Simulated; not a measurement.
A plane-wave DFT run (scalar-relativistic PAW potentials unless the input names others): input and command.

```yaml
crystal:
  lattice:
    - [0.0, 2.05217818, 2.05217818]
    - [2.05217818, 0.0, 2.05217818]
    - [2.05217818, 2.05217818, 0.0]
  atoms:
    - { symbol: Ag, position: [0.0, 0.0, 0.0] }
basis:
  ecutwfc: 420
kpoints:
  mp_grid: { grid: [18, 18, 18] }
hamiltonian:
  xc: pbe
scf:
  occupations: { method: gaussian, width: 0.1 }
  max_iter: 60
output:
  forces: true
  eigenvalues: true
  stress: true
relax:
  adjacent_minimum: "off"
  f_tol: 0.005
  max_steps: 80
  cell: { stress_tol: 0.05 }
  max_displacement: 5.0
```

```bash
dft run input.yaml --threads 4 --pin off --max-ram 8192MiB --backend cpu --events-out ev --progress --plain --runs-dir out
```

Abridged log:
```
The last accepted step is kept in <dir> (removed where the run ends without a failure and the disk answers)
Pseudopotentials: kind: paw
Pseudopotential: Ag, paw, valence charge 19, recommended cutoff 420 eV (normal)
Functional definition: PBE
Crystal: 1 atom, lattice volume = 17.285 Å³
Basis set: ecut = 420 eV, 331 PW (Γ), exchange–correlation on 40×40×40 points (8 copies of the dense FFT grid, shifted against one another)
Bands: 14, of which v1, the nominal top of the filled ones, is band 10 counted from 1 (9 counted from 0)
Symmetry: 48 space group operations
Space group: Fm-3m (ITA 225), of the structure as read, at distance tolerance 2.6e-5 Å
k-points: 195 of 5832
Initial density: superposition of atomic densities (neutral atoms: chi_scale 0, normalization atom), corrected by the library's trained network
Initial wavefunctions: pseudopotential atomic-orbital guess
Functional: x = pbe(κ = 0.804, μ = 0.21951497), c = pbe(β = 0.06672455)
SCF iter   1: F=—  HF=-7590.551190 eV  |F-HF|=—  |Δ(HF+E_count)|=         —  Δρ=8.11e-4  dr2=1.54e-5  ethr=1.77e-3  ⟨swp⟩=4.6  Hψ=13539  notcnv=0
SCF iter   2: F=—  HF=-7590.551381 eV  |F-HF|=—  |Δ(HF+E_count)|=   1.91e-4  Δρ=4.28e-4  dr2=4.81e-6  ethr=8.12e-8  ⟨swp⟩=2.1  Hψ=6192  notcnv=0
SCF iter   3: F=—  HF=-7590.551416 eV  |F-HF|=—  |Δ(HF+E_count)|=   3.51e-5  Δρ=2.17e-4  dr2=6.60e-6  ethr=2.53e-8  ⟨swp⟩=2.0  Hψ=4517  notcnv=0
SCF iter   4: F=—  HF=-7590.551415 eV  |F-HF|=—  |Δ(HF+E_count)|=   1.10e-6  Δρ=3.52e-5  dr2=1.77e-7  ethr=2.53e-8  ⟨swp⟩=2.1  Hψ=3721  notcnv=0
SCF iter   5: F=-7590.551415 eV  HF=-7590.551415 eV  |F-HF|=1.59e-9  |Δ(HF+E_count)|=   4.20e-8  Δρ=4.01e-6  dr2=3.14e-10  ethr=9.33e-10  ⟨swp⟩=2.1  Hψ=3743  notcnv=0
SCF iter   6: F=-7590.551415 eV  HF=-7590.551415 eV  |F-HF|=8.91e-11  |Δ(HF+E_count)|=   1.62e-9  Δρ=8.40e-7  dr2=1.09e-10  ethr=1.65e-12  ⟨swp⟩=1.9  Hψ=8973  notcnv=0
SCF 1 converged in 6 iterations: F = -7590.551415 eV  dr2 = 1.09e-10
relax step   1: F+E_penalty+E_count = -7590.55141469 eV  Δ(F+E_penalty+E_count) = +0.000e0 eV  max|allowed force component| = 0.000e0 eV/Å  Δτ_max = 0.0000 Å  P = +3.148 GPa  Ω = 17.285 Å³  (6 SCF iters, dr2 threshold 1.00e-7 eV, accepted)
Crystal: 1 atom, lattice volume = 18.254 Å³
Basis set: ecut = 420 eV, 339 PW (Γ), exchange–correlation on 40×40×40 points (8 copies of the dense FFT grid, shifted against one another)
Initial density: handed on by an earlier stage of this run
Initial wavefunctions: those handed on with the density
SCF iter   1: F=—  HF=-7590.555177 eV  |F-HF|=—  |Δ(HF+E_count)|=         —  Δρ=5.20e-3  dr2=5.70e-3  ethr=2.94e-5  ⟨swp⟩=1.0  Hψ=18564  notcnv=0
SCF iter   2: F=—  HF=-7590.553926 eV  |F-HF|=—  |Δ(HF+E_count)|=   1.25e-3  Δρ=3.19e-3  dr2=1.05e-3  ethr=2.94e-5  ⟨swp⟩=2.1  Hψ=3901  notcnv=0
   ...
SCF iter   1: F=—  HF=-7590.556405 eV  |F-HF|=—  |Δ(HF+E_count)|=         —  Δρ=1.68e-4  dr2=5.71e-6  ethr=2.32e-8  ⟨swp⟩=2.1  Hψ=17144  notcnv=0
SCF iter   2: F=—  HF=-7590.556405 eV  |F-HF|=—  |Δ(HF+E_count)|=   6.62e-7  Δρ=1.01e-4  dr2=1.02e-6  ethr=2.32e-8  ⟨swp⟩=2.1  Hψ=3928  notcnv=0
SCF iter   3: F=-7590.556404 eV  HF=-7590.556404 eV  |F-HF|=1.48e-8  |Δ(HF+E_count)|=   3.19e-7  Δρ=2.62e-5  dr2=6.44e-8  ethr=3.54e-10  ⟨swp⟩=2.8  Hψ=10101  notcnv=0
SCF 4 converged in 3 iterations: F = -7590.556404 eV  dr2 = 6.44e-8
relax step   4: F+E_penalty+E_count = -7590.55640436 eV  Δ(F+E_penalty+E_count) = -2.924e-5 eV  max|allowed force component| = 0.000e0 eV/Å  Δτ_max = 0.0000 Å  P = -0.004 GPa  Ω = 17.837 Å³  energy of the carried Pulay correction = -2.270e-4 eV  (3 SCF iters, dr2 threshold 6.72e-8 eV, accepted)
Initial wavefunctions: pseudopotential atomic-orbital guess (no wavefunctions were taken with the density)
SCF iter   1: F=—  HF=-7590.556613 eV  |F-HF|=—  |Δ(HF+E_count)|=         —  Δρ=8.18e-5  dr2=2.34e-7  ethr=1.91e-9  ⟨swp⟩=3.3  Hψ=21341  notcnv=0
SCF iter   2: F=—  HF=-7590.556614 eV  |F-HF|=—  |Δ(HF+E_count)|=   7.68e-7  Δρ=4.09e-5  dr2=7.07e-8  ethr=1.23e-9  ⟨swp⟩=2.7  Hψ=4417  notcnv=0
SCF iter   3: F=—  HF=-7590.556614 eV  |F-HF|=—  |Δ(HF+E_count)|=   5.25e-8  Δρ=1.92e-5  dr2=1.48e-8  ethr=3.72e-10  ⟨swp⟩=2.3  Hψ=3776  notcnv=0
SCF iter   4: F=—  HF=-7590.556614 eV  |F-HF|=—  |Δ(HF+E_count)|=   1.69e-8  Δρ=1.57e-6  dr2=1.80e-10  ethr=7.81e-11  ⟨swp⟩=2.0  Hψ=3813  notcnv=0
SCF iter   5: F=-7590.556614 eV  HF=-7590.556614 eV  |F-HF|=0.00e0  |Δ(HF+E_count)|=  8.91e-11  Δρ=3.67e-8  dr2=1.25e-13  ethr=1.00e-12  ⟨swp⟩=3.0  Hψ=10876  notcnv=0
SCF 5 converged in 5 iterations: F = -7590.556614 eV  dr2 = 1.25e-13
SCF converged after 5 iterations
Free energy (F): -7590.556614 eV
Harris-Foulkes:  -7590.556614 eV  (|F-HF|=0.00e0)
Internal energy: -7590.555540 eV  (E = F + TS)
E sigma→0 (E₀):  -7590.556077 eV
Entropy (-TS):   -0.001074 eV (-1.074 meV/atom)
Fermi energy:    16.333772 eV
--- Forces (eV/Å), atoms counted from 1 ---
  atom   1  Ag     0.00000000     0.00000000     0.00000000
--- Stress (GPa, compression-positive) ---
       -0.016659       0.000000       0.000000
        0.000000      -0.016659       0.000000
        0.000000       0.000000      -0.016659
  P = ⅓ Tr σ = -0.0167 GPa (-0.167 kbar)
--- Relaxed structure (4 steps of the walk, 4 accepted, 1 SCFs on fresh bases) ---
  F+E_penalty+E_count = -7590.55661366 eV   max|allowed force component| = 0.000e0 eV/Å   (the final SCF, on the basis selected at the relaxed cell)
  cell:  # Å, volume = 17.8367 Å³
    - [0.0, 2.07377586, 2.07377586]
    - [2.07377586, 0.0, 2.07377586]
    - [2.07377586, 2.07377586, 0.0]
  atoms:
    - { symbol: Ag, position: [0.0, 0.0, 0.0] }
```

One setting here is unusual or wrong in general: relaxation steps far too long (relax.max_displacement: not typed → 5.0). For this cell it did little harm to the result: the run converged in 24 SCF iterations over all its steps (reference: 25) with an energy at zero smearing within 0.01 meV/atom of the reference's, a relaxed volume of 17.84 Å³/atom, pressure -0.02 GPa, largest force 0.000 eV/Å, no gap on the mesh. A reference run from the same start on usual settings converged, and the end of its own relaxation has a relaxed volume of 17.84 Å³/atom, pressure -0.01 GPa, largest force 0.000 eV/Å, no gap on the mesh.

The run took 5 s on 4 threads of Intel(R) Xeon(R) Processor @ 2.70GHz, on a shared host, peak memory 0.36 GiB.